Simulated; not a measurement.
## RbMnO4 — Rb-85 NMR of the central transition

Cell: a computed structure from the Materials Project (it need not be an observed phase), taken as it stands.

Space group Pnma (No. 62); a = 9.4982, b = 5.6437, c = 7.5893 Å.

```csv
site,Wyckoff,site symmetry,x,y,z
Rb,4c,.m.,0.8151,0.2500,0.8446
Mn,4c,.m.,0.9414,0.2500,0.3007
O9,8d,1,0.0814,0.5185,0.8190
O17,4c,.m.,0.3281,0.2500,0.0429
O21,4c,.m.,0.5984,0.2500,0.1224
```

One atom of each set is listed.

The numbers come from a DFT calculation (PBE, plane waves and PAW, scalar-relativistic, 420 eV cutoff, Γ-centred 3×4×3 k-points, Fermi–Dirac smearing 0.02 eV).

Rb-85 has I = 5/2 and Q = 276.0 mb (Pyykkö 2018); at 11.7 T its Larmor frequency is ν₀ = 48.3 MHz. Only the quadrupole interaction is simulated: positions count from each site's isotropic chemical shift, and shift anisotropy, dipolar and J coupling are left out.

**Question.** Simulate the second-order pattern (static powder, Gaussian broadening 6 kHz) of site Rb (12 O at 2.94–3.39 Å).

**Answer.** The calculation gives C_Q = 16.3 MHz and η = 0.90, so ν_Q = 2.45 MHz and the centre of gravity lies at -869 ppm (-41.9 kHz).

(offset (kHz), height): (-229.7, 0), (-220.6, 0), (-211.5, 7), (-202.4, 25), (-193.3, 27), (-184.2, 27), (-175.1, 28), (-166.0, 29), (-156.9, 30), (-147.8, 31), (-138.7, 32), (-129.6, 33), (-120.5, 34), (-111.4, 36), (-102.3, 37), (-93.2, 39), (-84.1, 41), (-75.0, 43), (-65.9, 46), (-56.8, 49), (-47.7, 53), (-38.6, 58), (-29.5, 65), (-20.4, 78), (-11.3, 98), (-2.2, 90), (6.9, 100), (16.0, 94), (25.1, 62), (34.2, 37), (43.3, 31), (52.4, 29), (61.5, 27), (70.6, 26), (79.7, 25), (88.8, 24), (97.9, 22), (107.0, 6), (116.1, 0), (125.2, 0)

The largest force is 0.3 eV/Å, so the atoms aren't at the calculated equilibrium and relaxing them would move these values. Without spin–orbit coupling (the program notes it for Rb) the gradients can shift by some per cent, and by up to a factor of two, as the program warns.

Timing: the run behind this (24 atoms in its input) needed 54 s (wall time) on one thread of Intel Xeon Platinum 8375C (Ice Lake). The command was `dft run input.yaml --threads 1 --pin off --max-ram 2560MiB --backend cpu --events-out ev --progress --plain --runs-dir out`. The host was shared, so the time is rough. The program was a development build.
